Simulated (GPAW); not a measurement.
**TaC: band structure with PBE**

Crystal: TaC.

```
CELL_PARAMETERS angstrom
0.00000 2.22300 2.22300
2.22300 0.00000 2.22300
2.22300 2.22300 0.00000
ATOMIC_POSITIONS crystal
Ta 0.00000 0.00000 0.00000
C 0.50000 0.50000 0.50000
```

```yaml
Program: GPAW 26.7.0
Task: band structure
Functional: PBE
Potentials_or_basis: GPAW PAW data sets (gpaw-data 1.2.1)
Cutoff: 800 eV
Basis: pw
k_mesh: 10 × 10 × 10
Occupations: fermi-dirac, width 0.05 eV
Spin: no spin polarisation
Maxiter: 150
Band_path: GXWKGLUWLK,UX
Band_points: 100
```

```
Pressure                : 7.3 GPa
Band gap along the path : none (metal or under the smearing width)
```

Levels at the corners of the path, in eV from the Fermi level:
| point | band 5 | band 6 | band 7 | band 8 | band 9 | band 10 | band 11 | band 12 |
| --- | --- | --- | --- | --- | --- | --- | --- | --- |
| Γ | -14.76 | -1.29 | -1.29 | -1.29 | -0.45 | -0.45 | -0.45 | 0.73 |
| X | -12.67 | -4.57 | -4.51 | -1.73 | -1.73 | 2.69 | 4.17 | 4.17 |
| W | -11.78 | -5.25 | -4.95 | -4.95 | 1.67 | 1.67 | 4.18 | 5.10 |
| K | -11.89 | -5.86 | -4.85 | -3.80 | -0.56 | 3.22 | 4.06 | 6.38 |
| Γ | -14.76 | -1.29 | -1.29 | -1.29 | -0.45 | -0.45 | -0.45 | 0.73 |
| L | -10.33 | -8.69 | -5.44 | -5.44 | 2.79 | 2.79 | 3.79 | 5.43 |
| U | -11.89 | -5.86 | -4.85 | -3.80 | -0.56 | 3.22 | 4.06 | 6.38 |
| W | -11.78 | -5.25 | -4.95 | -4.95 | 1.67 | 1.67 | 4.18 | 5.10 |
| L | -10.33 | -8.69 | -5.44 | -5.44 | 2.79 | 2.79 | 3.79 | 5.43 |
| K | -11.89 | -5.86 | -4.85 | -3.80 | -0.56 | 3.22 | 4.06 | 6.38 |
| U | -11.89 | -5.86 | -4.85 | -3.80 | -0.56 | 3.22 | 4.06 | 6.38 |
| X | -12.67 | -4.57 | -4.51 | -1.73 | -1.73 | 2.69 | 4.17 | 4.17 |

It took 50 s on 1 thread of Arm Neoverse V1 (shared host), peak memory 0.26 GiB.

Caveat: spin-orbit coupling is left out, which moves the levels of the heavy elements.
